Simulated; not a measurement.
# How much do the gradients of ZnCr2Se4 depend on the method?

Cell: a computed structure from the Materials Project (it need not be an observed phase) whose atoms were relaxed with PBE, the cell held.

Space group Fd-3m:1 (No. 227); a = 10.5417 Å.

| site | Wyckoff | site symmetry | x | y | z |
| --- | --- | --- | --- | --- | --- |
| Zn | 8a | -43m | 0.5000 | 0.5000 | 0.0000 |
| Cr | 16d | .-3m | 0.1250 | 0.1250 | 0.6250 |
| Se | 32e | .3m | 0.6354 | 0.3646 | 0.1354 |

One atom of each set is listed; the run and its k-mesh use a cell of 14 atoms with edges of 7.45, 7.45, 7.45 Å.

First run. Computed with an electronic-structure code: DFT, PBE, plane waves and PAW, scalar-relativistic, collinear spin, 420 eV cutoff, Γ-centred 8×8×8 k-points, Fermi–Dirac smearing 0.05 eV. Start moments as typed (μB): 3 on each Cr, none on the rest.

```
site  V_zz (10²¹ V/m²)     η  m (μB)
  Cr             -1.11  0.00    2.81
  Se              7.75  0.00   -0.07
```

Second run. The same atoms and settings, except that the functional is r2SCAN and the cutoff is 500 eV.

Task: What does the second run give?

Result: 

| site | V_zz | η | change of V_zz | m (μB) |
| --- | --- | --- | --- | --- |
| Cr | -0.94 | 0.00 | +0.17 | 2.91 |
| Se | 7.37 | 0.00 | -0.38 | -0.08 |

The largest change of V_zz is on Se, from 7.75 to 7.37. In per cent, |V_zz| changes by -5 on Se (all sites that start above 2). Sites without a gradient aren't listed. The absolute magnetisation of the cell goes from 13.6 to 14.1 μB. The first run finds no gap above 0.1 eV, the second does.

All moments are parallel here, as the start or the cell imposes; many such compounds order antiparallel, where fields and spin densities carried over to other atoms largely cancel. The magnetic order is the one that the run reached from its start moments, not necessarily the measured one.
For the first run: The run finds no gap above 0.1 eV (a metal, or nearly one), so the gradients can move by 10 % or more with the k-mesh. Semilocal functionals can leave a metal where correlation in the d or f shell opens a gap in the real compound, and that would change the values at and beside Cr.
For the second run: The program didn't check the stability of this electronic state in full, so a lower one may lie near.

Time and hardware: of two timed runs behind this (inputs of 14 atoms), the shorter took 54 s of wall time and the longer 94 s, on 4 threads of AMD EPYC 9R45 (Zen 5) or Intel Xeon Platinum 8488C (Sapphire Rapids). Launch command: `dft run input.yaml --threads 4 --pin off --max-ram 10240MiB --backend cpu --events-out ev --progress --plain --runs-dir out`. The hosts were shared with other jobs. The program was a development build.
